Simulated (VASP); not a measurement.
The system is TlBi2.

```xyz
3
Lattice="5.7087 0.0000 0.0000 -2.8543 4.9438 0.0000 0.0000 0.0000 3.3938" Properties=species:S:1:pos:R:3 pbc="T T T"
Bi    0.0000    3.2959    1.6969
Bi    2.8543    1.6479    1.6969
Tl    0.0000    0.0000    0.0000
```

The cell is a database's computed one.

- Program: VASP 6.6.1
- Task: relaxation of cell and atoms
- Functional: PBEsol
- Dispersion: D4
- Potentials or basis: VASP PAW PBE potentials, release 64 (Bi_d, Tl_d)
- Cutoff: 600 eV
- k mesh: 6 × 6 × 8
- Occupations: fermi-dirac, width 0.05 eV
- Spin: no spin polarisation

At the start: pressure -3.3 GPa; volume 31.93 Å³/atom.

Task: Where does the relaxation end?

Result: Over 10 steps the energy falls by 24.9 meV/atom and the volume is 29.65 Å³/atom (-7.1 %); space group P6/mmm (No. 191, to 0.05 Å).

Step by step:
```
step  energy change (eV)  largest force (eV/Å)  pressure (GPa)  volume (Å³)
   1              0.0000                0.0000           -3.27        95.78
   2             -0.0674                0.0000            1.23        87.03
   3             -0.0744                0.0000           -0.02        88.96
   4             -0.0744                0.0000            0.08        88.83
   5             -0.0746                0.0000           -0.04        89.00
   6             -0.0746                0.0000           -0.03        89.01
   7             -0.0746                0.0000           -0.04        89.03
   8             -0.0745                0.0000           -0.09        89.07
   9             -0.0746                0.0000           -0.06        89.04
  10             -0.0746                0.0000           -0.02        88.95
```

Final structure:
```
CELL_PARAMETERS angstrom
5.56405 0.00000 0.00000
-2.78202 4.81861 0.00000
0.00000 0.00000 3.31752
ATOMIC_POSITIONS crystal
Bi 0.33333 0.66667 0.50000
Bi 0.66667 0.33333 0.50000
Tl 0.00000 0.00000 0.00000
```

Caveat: the PAW data sets were made with another functional, which shifts forces and pressure a little; pairwise dispersion overbinds metals, which lowers pressure and volume.

The PBEsol+D4 cell relaxation behind this (3 atoms in its input) took 6 min (wall time) on one MPI rank of Intel Xeon 6975P-C (Granite Rapids). The command was `mpirun -np 1 vasp_std > vasp.out`. The host was shared, so the time is rough.
